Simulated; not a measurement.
# K2PdBr4: one candidate structure

Where does K2PdBr4 go from the start given, structure reported for this formula (P4/mmm, No. 123)?

Program: an electronic-structure code. Level of theory: DFT PBE, scalar-relativistic, plane waves, PAW. These are calculated values, not measurements.

**1. Starting point**

Symmetry: P4/mmm, No. 123, tetragonal system. Conventional cell: a = 7.409 Å, b = 7.409 Å, c = 4.309 Å, α = 90.00°, β = 90.00°, γ = 90.00°. K (site symmetry mmm) has 8 Br at 3.40 Å in its first shell of neighbours. Pd (site symmetry 4/mmm) has 4 Br at 2.44 Å in its first shell of neighbours. Br (site symmetry m2m) is surrounded by 1 Pd at 2.44 Å and 4 K at 3.40 Å.

Coordinates:

```xyz
7
Lattice="7.4090 0.0000 0.0000 0.0000 7.4090 0.0000 0.0000 0.0000 4.3090" Properties=species:S:1:pos:R:3 pbc="T T T"
K     3.7045    0.0000    2.1545
K     0.0000    3.7045    2.1545
Pd    0.0000    0.0000    0.0000
Br    1.7280    1.7280    0.0000
Br    5.6810    1.7280    0.0000
Br    5.6810    5.6810    0.0000
Br    1.7280    5.6810    0.0000
```

**2. A first look at the start**

The input, input.yaml:

```yaml
crystal:
  lattice:
    - [7.409, 0.0, 0.0]
    - [0.0, 7.409, 0.0]
    - [0.0, 0.0, 4.309]
  atoms:
    - { symbol: K, position: [0.5, 0.0, 0.5] }
    - { symbol: K, position: [0.0, 0.5, 0.5] }
    - { symbol: Pd, position: [0.0, 0.0, 0.0] }
    - { symbol: Br, position: [0.23323, 0.23323, 0.0] }
    - { symbol: Br, position: [0.76677, 0.23323, 0.0] }
    - { symbol: Br, position: [0.76677, 0.76677, 0.0] }
    - { symbol: Br, position: [0.23323, 0.76677, 0.0] }
basis:
  ecutwfc: 420
kpoints:
  mp_grid: { grid: [4, 4, 4] }
hamiltonian:
  xc: pbe
scf:
  occupations: { method: gaussian, width: 0.1 }
  lower_state_search: "off"
output:
  forces: true
  stress: true
  eigenvalues: true
```

Launch:

```console
> dft run input.yaml --threads 1 --pin off --max-ram 2560MiB --backend cpu --events-out ev --progress --plain --runs-dir out
```

Standard output (excerpt; [...] marks lines left out):

```text
[...]
SCF converged after 7 iterations
Free energy (F): -21189.437393 eV
[...]
E sigma→0 (E₀):  -21189.437393 eV
Fermi energy:    3.291279 eV
[...]
--- Forces (eV/Å), atoms counted from 1 ---
  atom   1  K      0.00000000    -0.00000000     0.00000000
  atom   2  K      0.00000000     0.00000000     0.00000000
  atom   3  Pd    -0.00000000     0.00000000     0.00000000
  atom   4  Br     0.16587559     0.16587559     0.00000000
  atom   5  Br    -0.16587559     0.16587559     0.00000000
  atom   6  Br    -0.16587559    -0.16587559     0.00000000
  atom   7  Br     0.16587559    -0.16587559     0.00000000
[...]
--- Stress (GPa, compression-positive) ---
        1.428679       0.000000       0.000000
        0.000000       1.428679       0.000000
        0.000000       0.000000       0.810464
  P = ⅓ Tr σ = 1.2226 GPa (12.226 kbar)
--- Band table (eV; the first three rows and the last of 18) ---
[...]
```

Wall time 9.6 s (1 thread of Arm Neoverse V1, shared host); peak memory 0.47 GiB.

Read-out: pressure 1.2 GPa, largest force 0.23 eV/Å, gap on this mesh 1.21 eV. The gap decides the next run's mesh: 4×4×6 points and a smearing of 0.02 eV.

(Continued in part 2 of 3.)
